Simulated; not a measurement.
YCrO4:

```xyz
12
Lattice="-3.5560 3.5560 3.1255 3.5560 -3.5560 3.1255 3.5560 3.5560 -3.1255" Properties=species:S:1:pos:R:3 pbc="T T T"
Y     0.0000    3.5560    1.5628
Y     0.0000    0.0000    0.0000
Cr    3.5560    0.0000    1.5628
Cr    0.0000    0.0000    3.1255
O     1.2944    0.0000    4.1757
O     3.5560    1.2944    2.6129
O     2.2616    3.5560    1.0502
O     3.5560   -1.2944    2.6129
O     4.8504    0.0000    0.5126
O     3.5560    2.2616   -1.0502
O     2.2616    0.0000    0.5126
O     0.0000    1.2944    2.0753
```

Alike in all runs: program unnamed; functional PBE; potentials or basis built-in PAW; cutoff 420 eV (not typed: the program's choice for these potentials); k mesh 6 × 6 × 6; occupations fermi-dirac, width 0.05 eV.

Starts and where they ended:

```csv
start,free energy over the lowest (meV/atom),net moment (μB),site or absolute moments (μB),gap
"collinear spin, ferromagnetic start of up to 3 μB",0.0,2.00,Y +0.01; Cr +0.70; O +0.01,none (metal or under the smearing width)
"collinear spin, antiferromagnetic start of up to 3 μB",4.2,0.00,"Y -0.00, +0.00; Cr +0.63, -0.63; O -0.01, +0.01",none (metal or under the smearing width)
"collinear spin, random start of up to 2.88 μB",4.2,0.00,"Y +0.00, -0.00; Cr -0.63, +0.63; O +0.01, -0.01",none (metal or under the smearing width)
no spin polarisation,26.0,-,-,none (metal or under the smearing width)
"collinear spin, ferrimagnetic start of up to 3 μB",4.2,0.00,"Y -0.00, +0.00; Cr +0.63, -0.63; O -0.01, +0.01",none (metal or under the smearing width)
```

The spin-polarised runs without a constraint all converged, yet they end up to 4 meV/atom apart: a converged run can sit in a state that isn't the lowest. Allowing spin polarisation gains 26 meV/atom. A still lower state may exist.

Caveats: the cell is far from rest, so the order of the states can change on relaxing; semilocal functionals often make such compounds metallic where correlation or magnetic order opens a gap, which also shifts bond lengths; forces of over 1 eV/Å show positions far from the minimum, so gaps and moduli don't describe the material at rest; the magnetic or orbital state may not be the lowest (some runs).

Timing: 5 timed runs behind this (PBE single point; inputs of 12 atoms) needed 4.8 to 39 s of wall time each (median 32 s), on 4 threads of Arm Neoverse V1. Launch command: `dft run input.yaml --threads 4 --pin off --max-ram 11264MiB --backend cpu --events-out ev --progress --plain --runs-dir out`. The hosts were shared, and the program was a development build.
